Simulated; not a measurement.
**Could RbCl exist in this structure?**

Plane-wave DFT with scalar-relativistic PAW potentials. The crystal relaxes under PBE to Pm-3m with a = 3.998 Å, 31.96 Å³/atom. No spin polarisation. This CsCl-type form isn't the usual stable structure of the compound.

```
Rb Cl
1.0
     3.99848    0.00000    0.00000
     0.00000    3.99848    0.00000
     0.00000    0.00000    3.99848
Rb Cl
1 1
Direct
  0.00000 0.00000 0.00000
  0.50000 0.50000 0.50000
```

Question: Test it against the elements, against displacements at the zone centre and against strain.

Answer:
- Energy over the elements: -1.924 eV/atom (PBE, standard states in the same functional, gases uncorrected)
- Optical modes at Γ: all 3 real, at 120 cm⁻¹ (LDA, without the LO-TO term)
- Least eigenvalue of the elastic tensor: 13 GPa (LDA)

It passes all three tests. So it is a local minimum against everything tried and bound against the elements. Modes at other wave vectors, other structures and decomposition into other compounds weren't tested here. The cell tested can't double, which is how many cubic oxides and halides distort (tilted octahedra, shifted anions). The modes and the tensor belong to cells relaxed at their own level (27.11 Å³/atom for the tensor), not to the cell shown; modes and shear constants soften as a cell grows, so the larger cell shown may fail a test that the smaller one passes.

Run times: 7 timed runs behind this took 0.67 to 8.2 s of wall time each (median 5.1 s), on 1 to 4 threads of Arm Neoverse V1 (where recorded). For example: PBE cell relaxation (2 atoms), 5.1 s on one thread; LDA elastic-constant run (2 atoms), 6.3 s on one thread; LDA phonon run, 8.2 s on one thread. Each time covers all that its run computed. Some hosts were shared, so the times are rough. The program was a development build.
